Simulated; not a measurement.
# BeNi under pressure: fit and missing row

BeNi, Pm-3m, a = 2.611 Å. The structure is a Materials Project entry; whether it is the stable form wasn't checked. The program: PBE, PAW, 420 eV, Γ-centred 16×16×16 mesh on 2 atoms, Gaussian smearing 0.10 eV; no spin polarisation. Cell and atoms are relaxed at each pressure, and no other structure is tried, so the rows at high pressure may lie past a change of phase.

| V (Å³/atom) | P (GPa) |
| --- | --- |
| 6.755 | 90.03 |
| 7.396 | 50.00 |
| ? | 25.00 |
| 8.399 | 12.00 |
| 8.715 | 4.04 |
| 8.853 | 1.00 |
| 8.901 | 0.00 |
| 8.951 | -1.00 |

Problem. Take V0 = 8.901 Å³/atom, fit the third-order Birch–Murnaghan form to the other rows, and predict the missing volume.

Solution. With the Eulerian strain f = ½[(V0/V)^(2/3) − 1] and y = P/[3f(1 + 2f)^(5/2)], the form is the line y = B0 + 1.5 B0 (B0′ − 4) f. Rows (f, y): 0.10096, 187.7; 0.06572, 186.2; 0.01973, 184.0; 0.00709, 183.4; 0.00181, 182.5; -0.00186, 180.9. Means f = 0.03224, y = 184.12; Σ(Δf)² = 0.008721, ΣΔfΔy = 0.4944; the slope is their ratio. y = 182.3 + 56.69 f GPa, so B0 = 182.3 GPa and B0′ = 4 + 2 × (56.69)/(3 × 182.3) = 4.21. P = 25.00 GPa is met at f = 0.03768 (y = 184.44), so V = V0 (1 + 2f)^(−3/2) = 7.982 Å³/atom. The run gave 7.984 Å³/atom, so the fit is 0.002 Å³/atom too low, within twice the rms miss on the fitted rows (0.001 Å³/atom).

The mesh isn't the same in all rows (16×16×16, 18×18×18).

Cost: 8 of the runs behind this (inputs of 2 atoms) took 7 to 16 s of wall time each (median 13 s), on 1 to 2 threads of Arm Neoverse V1 (where recorded). Of these: PBE cell relaxation, 8.3 s on 2 threads. Some hosts were shared, and the program was a development build.
